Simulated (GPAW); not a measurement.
TiSeS:

```
Se Ti S
1.0
     3.48827    0.00000    0.00000
    -1.74413    3.02093    0.00000
     0.00000    0.00000    6.18189
Se Ti S
1 1 1
Cartesian
  1.7441 1.0070 1.5035
  0.0000 2.0140 6.0952
  0.0000 0.0000 4.7651
```

The cell comes from a database or a generator and needn't be the stable form of this composition.

Base run:

* Program: GPAW 26.7.0
* Functional: PBEsol
* Potentials or basis: PAW data sets generated in the run's folder for this functional
* Cutoff: 600 eV
* Basis: pw
* k mesh: 8 × 8 × 4
* Occupations: fermi-dirac, width 0.05 eV
* Spin: no spin polarisation
* Hubbard terms: Ti d U = 6 eV

Its results: pressure 1.4 GPa; largest force 0.391 eV/Å.

Question: The run is repeated on the same cell with these changes: hubbard terms from Ti d U = 6 eV to Ti d U = 1 eV. What comes out?

Answer: Pressure -2.1 GPa; largest force 0.082 eV/Å.

Caveats: this functional lacks dispersion, which binds the layers, so the pressure and a relaxed spacing across them are unreliable; U without spin polarisation on a metal has little footing (some runs).

Not every run made on this cell is shown here.

Time and hardware: of two timed runs behind this (PBEsol+U band structure; inputs of 3 atoms), the shorter needed 63 s of wall time and the longer 68 s, on one thread of Arm Neoverse V2. The hosts were shared, so the times are rough.
